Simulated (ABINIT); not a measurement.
# LaP (Fm-3m) in ABINIT: notebook

The runs below take LaP through band structure, equation of state, with SOGGA, LDA.

Program: ABINIT 10.8.3 (patched build). These are calculated values, not measurements. Logs are shortened: lines on timing, memory, paths and dates and some standing lists are left out, and cuts for length are marked. The log counts tension as positive stress, the text compression.

## Step 1: Starting point

Symmetry: Fm-3m, No. 225, cubic system. Conventional cell: a = 6.025 Å, b = 6.025 Å, c = 6.025 Å, α = 90.00°, β = 90.00°, γ = 90.00°. La (site symmetry m-3m) has 6 P at 3.01 Å as nearest neighbours. P (site symmetry m-3m) is surrounded by 6 La at 3.01 Å.

## Step 2: Band structure, SOGGA

File run.abi:

```
# Datasets: ground state, then fixed potential
ndtset 2

# Pseudopotentials
pp_dirpath "./"
pseudos "La.GGA_PBE-JTH.xml, P.GGA_PBE-JTH.xml"

# Structure
acell 4.2603183566 4.2603183566 4.2603183566 Angstrom
rprim
     0.0000000000     0.7071067812     0.7071067812
     0.7071067812     0.0000000000     0.7071067812
     0.7071067812     0.7071067812     0.0000000000
ntypat 2
znucl 57 15
natom 2
typat 1 2
xcart
     0.0000000000     0.0000000000     0.0000000000
     5.6927999504     5.6927999504     5.6927999504

# Plane-wave basis
ecut 680.284656 eV
pawecutdg 47.0

# Exchange and correlation
ixc -150130

# Bands and occupations
occopt 3
tsmear 0.05 eV

# SCF cycle
nstep 100

# Output
iomode 3
prtwf 0
prteig 0
prtebands 0
enunit 1
prtden1 1
prtvha1 1
prtvclmb1 1
prtpot1 1

# Dataset 1
kptopt1 1
ngkpt1 8 8 8
nshiftk1 1
shiftk1 0.0 0.0 0.0
nband1 15
tolvrs1 1.0e-9

# Dataset 2: bands along G-X-W-K-G-L-U-W-L-K
iscf2 -2
getden2 1
nband2 19
nbdbuf2 2
tolwfr2 1.0e-12
kptopt2 -9
ndivsm2 5
prteig2 1
prtvol2 -3
kptbounds2
     0.0000000000     0.0000000000     0.0000000000
     0.5000000000     0.0000000000     0.5000000000
     0.5000000000     0.2500000000     0.7500000000
     0.3750000000     0.3750000000     0.7500000000
     0.0000000000     0.0000000000     0.0000000000
     0.5000000000     0.5000000000     0.5000000000
     0.6250000000     0.2500000000     0.6250000000
     0.5000000000     0.2500000000     0.7500000000
     0.5000000000     0.5000000000     0.5000000000
     0.3750000000     0.3750000000     0.7500000000
```

Potentials or basis: JTH PAW PBE v2.0.

On the command line:

```console
abinit run.abi > log 2>&1
```

run.abo:

```text
.Version 10.8.3 of ABINIT
 DATASET    1 : space group Fm -3 m (#225); Bravais cF (face-center cubic)
================================================================================
 Values of the parameters that define the memory need for DATASET  1.
     intxc =       0    ionmov =       0      iscf =      17    lmnmax =      32
     lnmax =       8     mgfft =      40  mpssoang =       4    mqgrid =    3001
     natom =       2  nloc_mem =       2    nspden =       1   nspinor =       1
    nsppol =       1      nsym =      48    n1xccc =       1    ntypat =       2
    occopt =       3   xclevel =       2
       mpw =        2219          nfft =       64000          nkpt =          29
 PAW method is used; the additional fine FFT grid is defined by:
   mgfftf=        50    nfftf =    125000
================================================================================
================================================================================

 DATASET    2 : space group Fm -3 m (#225); Bravais cF (face-center cubic)
================================================================================
 Values of the parameters that define the memory need for DATASET  2.
     intxc =       0    ionmov =       0      iscf =      -2    lmnmax =      32
     lnmax =       8     mgfft =      40  mpssoang =       4    mqgrid =    3001
     natom =       2  nloc_mem =       2    nspden =       1   nspinor =       1
    nsppol =       1      nsym =      48    n1xccc =       1    ntypat =       2
    occopt =       3   xclevel =       2
       mpw =        2222          nfft =       64000          nkpt =          87
 PAW method is used; the additional fine FFT grid is defined by:
   mgfftf=        50    nfftf =    125000
================================================================================
================================================================================

--------------------------------------------------------------------------------
------------- Echo of variables that govern the present computation ------------
--------------------------------------------------------------------------------
 -outvars: echo values of preprocessed input variables --------
            acell      8.0508349032E+00  8.0508349032E+00  8.0508349032E+00 Bohr
              amu      1.38905500E+02  3.09737620E+01
             ecut      2.50000000E+01 Hartree
           enunit           1
           getden1          0
           getden2          1
             iscf1         17
             iscf2         -2
              ixc     -150130
           jdtset        1    2
           kptopt1          1
           kptopt2         -9
         kptrlatt        8    0    0      0    8    0      0    0    8
          kptrlen1     6.44066792E+01
          kptrlen2     3.00000000E+01
            natom           2
            nband1         15
            nband2         19
           nbdbuf1          0
           nbdbuf2          2
           ndtset           2
           ndivsm1          0
           ndivsm2          5
            ngfft          40      40      40
          ngfftdg          50      50      50
             nkpt1         29
             nkpt2         87
            nstep         100
             nsym          48
           ntypat           2
           occopt           3
        pawecutdg      4.70000000E+01 Hartree
         pawxcdev           0
        prtebands           0
           prteig1          0
           prteig2          1
           prtpot1          1
           prtpot2          0
         prtvclmb1          1
         prtvclmb2          0
           prtvha1          1
           prtvha2          0
           prtvol1          0
           prtvol2         -3
            prtwf           0
            rprim      0.0000000000E+00  7.0710678120E-01  7.0710678120E-01
                       7.0710678120E-01  0.0000000000E+00  7.0710678120E-01
                       7.0710678120E-01  7.0710678120E-01  0.0000000000E+00
           shiftk1     0.00000000E+00  0.00000000E+00  0.00000000E+00
           shiftk2     5.00000000E-01  5.00000000E-01  5.00000000E-01
          spgroup         225
           tolvrs1     1.00000000E-09
           tolvrs2     0.00000000E+00
           tolwfr1     0.00000000E+00
           tolwfr2     1.00000000E-12
           tsmear      1.83746611E-03 Hartree
[... 249 lines left out ...]
         ecut(hartree)=     47.000   => boxcut(ratio)=   2.01321
--------------------------------------------------------------------------------

================================================================================
 Non-SCF case, kpt    1 (  0.00000  0.00000  0.00000), residuals and eigenvalues=
  6.11E-13  2.81E-13  7.44E-13  4.24E-13  2.40E-13  9.74E-14  2.71E-13  9.46E-13
  5.44E-13  4.30E-13  1.63E-13  5.04E-13  9.58E-13  4.43E-13  5.05E-13  9.71E-13
  6.23E-13  9.60E-13  9.41E-07
 -1.0074E+00 -4.0163E-01 -4.0163E-01 -4.0163E-01 -1.8069E-01  1.6084E-01
  1.6084E-01  1.6084E-01  2.1988E-01  2.1988E-01  2.1988E-01  2.5244E-01
  2.5244E-01  2.5702E-01  2.7948E-01  2.7948E-01  2.7948E-01  3.0539E-01
  3.0557E-01
 Non-SCF case, kpt    2 (  0.03571  0.00000  0.03571), residuals and eigenvalues=
  7.81E-13  2.81E-13  6.08E-13  3.37E-13  4.17E-13  5.26E-13  4.94E-13  4.20E-13
  2.63E-13  6.07E-13  8.33E-13  8.99E-13  6.93E-13  3.33E-13  7.64E-13  3.95E-13
[... 671 lines left out ...]
  6.75E-13  3.91E-13  5.70E-13  7.27E-13  7.75E-13  6.51E-13  9.94E-13  7.12E-13
  4.31E-13  3.25E-12  2.89E-07
 -1.0051E+00 -4.1818E-01 -4.1515E-01 -4.0673E-01 -1.4909E-01  8.8957E-02
  1.1741E-01  1.1819E-01  2.1334E-01  2.6311E-01  2.6449E-01  2.7105E-01
  2.7306E-01  2.7679E-01  2.7889E-01  2.9486E-01  3.3808E-01  3.4521E-01
  3.6994E-01
 Non-SCF case, kpt   87 (  0.37500  0.37500  0.75000), residuals and eigenvalues=
  7.91E-13  3.26E-13  3.48E-13  3.67E-13  3.11E-13  5.49E-13  2.23E-13  5.76E-13
  5.04E-13  2.98E-13  3.98E-13  5.80E-13  3.98E-13  5.44E-13  9.64E-13  4.18E-13
  9.90E-13  3.76E-10  3.72E-07
 -1.0050E+00 -4.1742E-01 -4.1563E-01 -4.0716E-01 -1.5192E-01  9.5844E-02
  1.1860E-01  1.2255E-01  2.0517E-01  2.6451E-01  2.6524E-01  2.7128E-01
  2.7297E-01  2.7674E-01  2.7919E-01  2.9383E-01  3.4219E-01  3.4988E-01
  3.6907E-01

--- !ResultsGS
iteration_state: {dtset: 2, }
comment   : Summary of ground state results
lattice_vectors:
- [  0.0000000,   5.6928000,   5.6928000, ]
- [  5.6928000,   0.0000000,   5.6928000, ]
- [  5.6928000,   5.6928000,   0.0000000, ]
lattice_lengths: [   8.05083,    8.05083,    8.05083, ]
lattice_angles: [ 60.000,  60.000,  60.000, ] # degrees, (23, 13, 12)
lattice_volume:   3.6898420E+02
convergence: {deltae:  0.000E+00, res2:  0.000E+00, residm:  9.995E-13, diffor:  0.000E+00, }
etotal    :  -3.87380957E+01
entropy   :   0.00000000E+00
fermie    :   1.56009851E-01
cartesian_stress_tensor: null
pressure_GPa: null
xred      :
- [  0.0000E+00,   0.0000E+00,   0.0000E+00, La]
- [  5.0000E-01,   5.0000E-01,   5.0000E-01,  P]
cartesian_forces: null
force_length_stats: {min: null, max: null, mean: null, }
...

 Integrated electronic density in atomic spheres:
 ------------------------------------------------
 Atom  Sphere_radius  Integrated_density
    1        2.51647          7.88450793
    2        1.60765          1.55656166

================================================================================

 ----iterations are completed or convergence reached----

 Mean square residual over all n,k,spin=   54.889E-14; max=  99.951E-14
 reduced coordinates (array xred) for    2 atoms
       0.000000000000      0.000000000000      0.000000000000
       0.500000000000      0.500000000000      0.500000000000

 cartesian coordinates (angstrom) at end:
    1      0.00000000000000     0.00000000000000     0.00000000000000
    2      3.01250000002270     3.01250000002270     3.01250000002270
 length scales=  8.050834903152  8.050834903152  8.050834903152 bohr
              =  4.260318356600  4.260318356600  4.260318356600 angstroms
 Eigenvalues (   eV  ) for nkpt=  87  k points:
 kpt#   1, nband= 19, wtk=  1.00000, kpt=  0.0000  0.0000  0.0000 (reduced coord)
 -27.41221  -10.92892  -10.92892  -10.92892   -4.91686    4.37681    4.37681    4.37681
   5.98318    5.98318    5.98318    6.86935    6.86935    6.99379    7.60514    7.60514
   7.60514    8.31013    8.31492
 kpt#   2, nband= 19, wtk=  1.00000, kpt=  0.0357  0.0000  0.0357 (reduced coord)
 -27.41138  -10.93924  -10.93152  -10.93152   -4.89249    4.21756    4.35078    4.35078
   5.93091    6.03934    6.03934    6.87681    6.94686    7.02329    7.60782    7.60914
   7.60914    8.23742    8.31867
 kpt#   3, nband= 19, wtk=  1.00000, kpt=  0.0714  0.0000  0.0714 (reduced coord)
 -27.40895  -10.96893  -10.93919  -10.93919   -4.82287    3.83831    4.28508    4.28508
   5.79357    6.19187    6.19187    6.89854    7.08448    7.09448    7.61596    7.62149
   7.62149    8.25170    8.34609
 kpt#   4, nband= 19, wtk=  1.00000, kpt=  0.1071  0.0000  0.1071 (reduced coord)
 -27.40504  -11.01446  -10.95151  -10.95151   -4.71797    3.38889    4.20422    4.20422
   5.60625    6.40538    6.40538    6.93312    7.17864    7.18380    7.63012    7.64330
   7.64330    8.32402    8.39847
 kpt#   5, nband= 19, wtk=  1.00000, kpt=  0.1429  0.0000  0.1429 (reduced coord)
[... 317 lines left out ...]
   6.26162    7.07742    7.16587    7.37960    7.43466    7.53647    7.58329    8.13003
   9.02503    9.09771   10.49874
 kpt#  85, nband= 19, wtk=  1.00000, kpt=  0.4028  0.4028  0.6944 (reduced coord)
 -27.35069  -11.42753  -11.24885  -11.05410   -3.96332    2.20922    3.09581    3.12911
   6.03627    7.11803    7.17946    7.37408    7.43221    7.53380    7.58436    8.06702
   9.10295    9.22886   10.25444
 kpt#  86, nband= 19, wtk=  1.00000, kpt=  0.3889  0.3889  0.7222 (reduced coord)
 -27.34907  -11.37914  -11.29669  -11.06777   -4.05689    2.42065    3.19481    3.21609
   5.80529    7.15969    7.19727    7.37554    7.43032    7.53181    7.58895    8.02355
   9.19958    9.39371   10.06663
 kpt#  87, nband= 19, wtk=  1.00000, kpt=  0.3750  0.3750  0.7500 (reduced coord)
 -27.34813  -11.35862  -11.30991  -11.07946   -4.13395    2.60805    3.22723    3.33479
   5.58302    7.19765    7.21750    7.38201    7.42794    7.53048    7.59703    7.99548
   9.31145    9.52080   10.04280

== END DATASET(S) ==============================================================
================================================================================

 -outvars: echo values of variables after computation  --------
            acell      8.0508349032E+00  8.0508349032E+00  8.0508349032E+00 Bohr
           etotal1    -3.8738095658E+01
            fcart1    -0.0000000000E+00 -0.0000000000E+00 -0.0000000000E+00
                      -0.0000000000E+00 -0.0000000000E+00 -0.0000000000E+00
            rprim      0.0000000000E+00  7.0710678120E-01  7.0710678120E-01
                       7.0710678120E-01  0.0000000000E+00  7.0710678120E-01
                       7.0710678120E-01  7.0710678120E-01  0.0000000000E+00
           strten1     8.3026499319E-05  8.3026499319E-05  8.3026499319E-05
                       0.0000000000E+00  0.0000000000E+00  0.0000000000E+00
           xangst      0.0000000000E+00  0.0000000000E+00  0.0000000000E+00
                       3.0125000000E+00  3.0125000000E+00  3.0125000000E+00
             xred      0.0000000000E+00  0.0000000000E+00  0.0000000000E+00
                       5.0000000000E-01  5.0000000000E-01  5.0000000000E-01
 Calculation completed.
```

Wall time 2.3 min (1 thread of Arm Neoverse V1, shared host); peak memory 0.18 GiB.

Results:

* Free energy: -1054.1173 eV
* Pressure: -2.4 GPa
* Band gap on the k mesh: none (metal or under the smearing width)
* Valence electrons inside the program's atomic spheres: La 7.88; P 1.56

Levels at the corners of the path, in eV from the Fermi level:
| point | band 6 | band 7 | band 8 | band 9 | band 10 | band 11 |
| --- | --- | --- | --- | --- | --- | --- |
| Γ | 0.13 | 0.13 | 0.13 | 1.74 | 1.74 | 1.74 |
| X | -0.92 | -0.19 | -0.10 | -0.10 | 3.06 | 3.09 |
| W | -1.68 | -1.01 | -1.01 | 2.26 | 2.26 | 3.13 |
| K | -1.64 | -1.02 | -0.91 | 1.34 | 2.95 | 2.97 |
| Γ | 0.13 | 0.13 | 0.13 | 1.74 | 1.74 | 1.74 |
| L | -3.12 | -1.68 | -1.68 | 2.55 | 2.91 | 2.91 |
| U | -1.64 | -1.02 | -0.91 | 1.34 | 2.95 | 2.97 |
| W | -1.68 | -1.01 | -1.01 | 2.26 | 2.26 | 3.13 |
| L | -3.12 | -1.68 | -1.68 | 2.55 | 2.91 | 2.91 |
| K | -1.64 | -1.02 | -0.91 | 1.34 | 2.95 | 2.97 |

Caveat: the PAW data sets were made with another functional, which shifts forces and pressure a little; spin-orbit coupling is left out, which moves the levels of the heavy elements.

(Continued in part 2 of 2.)
